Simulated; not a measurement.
Crystal: MgAl2C2.

```
Al Mg C
1.0
     3.37700    0.00000    0.00000
    -1.68850    2.92457    0.00000
     0.00000    0.00000    5.81700
Al Mg C
2 1 2
Direct
  0.66667 0.33333 0.62270
  0.33333 0.66667 0.37730
  0.00000 0.00000 0.00000
  0.66667 0.33333 0.26540
  0.33333 0.66667 0.73460
```

```yaml
Program: an electronic-structure code
Task: relaxation of cell and atoms
Functional: revPBE
Potentials_or_basis: built-in PAW
Cutoff: "420 eV (not typed: the program's choice for these potentials)"
k_mesh: 9 × 9 × 5
Occupations: fermi-dirac, width 0.05 eV
Spin: no spin polarisation
```

At the start: volume 11.49 Å³/atom.

Question: How do energy, volume and symmetry change on relaxing?

Answer: It ends after 9 steps and the volume is 11.81 Å³/atom (+2.7 %); space group P-3m1 (No. 164, to 0.05 Å).

The path:
| step | energy change (eV) | largest force (eV/Å) | volume (Å³) |
| --- | --- | --- | --- |
| 1 | 0.0000 | 3.0908 | 57.45 |
| 2 | -0.3633 | 1.1289 | 57.85 |
| 3 | -0.4455 | 0.6082 | 58.94 |
| 4 | -0.4937 | 0.1898 | 59.10 |
| 5 | -0.5014 | 0.0224 | 58.98 |
| 6 | -0.5014 | 0.0007 | 59.00 |
| 7 | -0.5034 | 0.0004 | 59.00 |
| 8 | -0.5034 | 0.0011 | 59.03 |
| 9 | -0.5034 | 0.0011 | 59.03 |

Final structure:
```
Al Mg C
1.0
     3.40766    0.00000    0.00000
    -1.70383    2.95112    0.00000
     0.00000    0.00000    5.86951
Al Mg C
2 1 2
Cartesian
  1.7038 0.9837 3.8129
  0.0000 1.9674 2.0567
  0.0000 0.0000 0.0000
  1.7038 0.9837 1.5888
  0.0000 1.9674 4.2807
```

Caveat: the plane-wave basis is chosen anew once the cell has moved, so the energies of steps on either side of that aren't comparable; the PAW data sets come from PBE, with cores solved anew for the run's functional, which leaves a small shift of forces and pressure.

Timing: the revPBE cell relaxation behind this (5 atoms in its input) needed 16 s (wall time) on 2 threads of Intel Xeon Platinum 8259CL (Skylake/Cascade Lake), with a peak memory of 0.42 GiB. Launch command: `dft run input.yaml --threads 2 --pin off --max-ram 5632MiB --backend cpu --events-out ev --progress --plain --runs-dir out`. The host was shared, so the time is rough. The program was a development build.
